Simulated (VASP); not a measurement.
Runs of VASP 6.6.1 on CrBr2. Symmetry: C2/m, No. 12, monoclinic system. The conventional cell has a = 7.489 Å, b = 3.662 Å, c = 6.507 Å, α = 90.00°, β = 96.41°, γ = 90.00°. Br (site symmetry m) is surrounded by 2 Cr at 2.55 Å. Cr (site symmetry 2/m) is surrounded by 4 Br at 2.55 Å. The cell is a database's computed one.

```csv
task,level,cell,k mesh,cutoff (eV),smearing,gap on the mesh (eV),pressure (GPa),moment (μB),relaxed volume (Å³/atom),largest force (eV/Å)
single point,PBE,as given,8 × 8 × 4,520,gaussian 0.028 eV,0.49,(b),4.00,-,0.13
relaxation of cell and atoms,PBEsol+D4,relaxed,6 × 6 × 3,600,fermi-dirac 0.05 eV,0.10,-0.1,4.00,24.70,0.01
relaxation of cell and atoms,RPBE+D3,relaxed,6 × 6 × 3,600,fermi-dirac 0.05 eV,(c),0.0,4.00,27.73,0.01
relaxation of cell and atoms,PBEsol+rVV10,relaxed,6 × 6 × 3,600,fermi-dirac 0.05 eV,(a),0.0,4.00,25.82,0.01
```

Alike in all rows: potentials or basis VASP PAW PBE potentials, release 64 (Br, Cr_pv); spin collinear, ferromagnetic start.

Fill in the values left out.

(a) 0.21; (b) -0.2; (c) 0.50.

Caveats: the PAW data sets were made with another functional, which shifts forces and pressure a little (some runs); an odd mesh through Γ misses points on the zone boundary, where band edges often lie (some runs); this functional lacks dispersion, which binds the layers, so the pressure and a relaxed spacing across them are unreliable (some runs); the volume moved by over 15 % at a fixed basis, so the end points are rough (some runs).

A k mesh can miss the band edges, and the runs leave out spin-orbit coupling on Br.

Timing: 4 timed runs behind this (inputs of 3 atoms) needed 2.2 to 34 min of wall time each, on one MPI rank of Intel Xeon 6975P-C (Granite Rapids). Among them: PBE single point, 2.2 min; RPBE+D3 cell relaxation, 15 min; PBEsol+D4 cell relaxation, 22 min. Launch command: `mpirun -np 1 vasp_std > vasp.out`. Each time covers all that its run computed. The hosts were shared with other jobs.
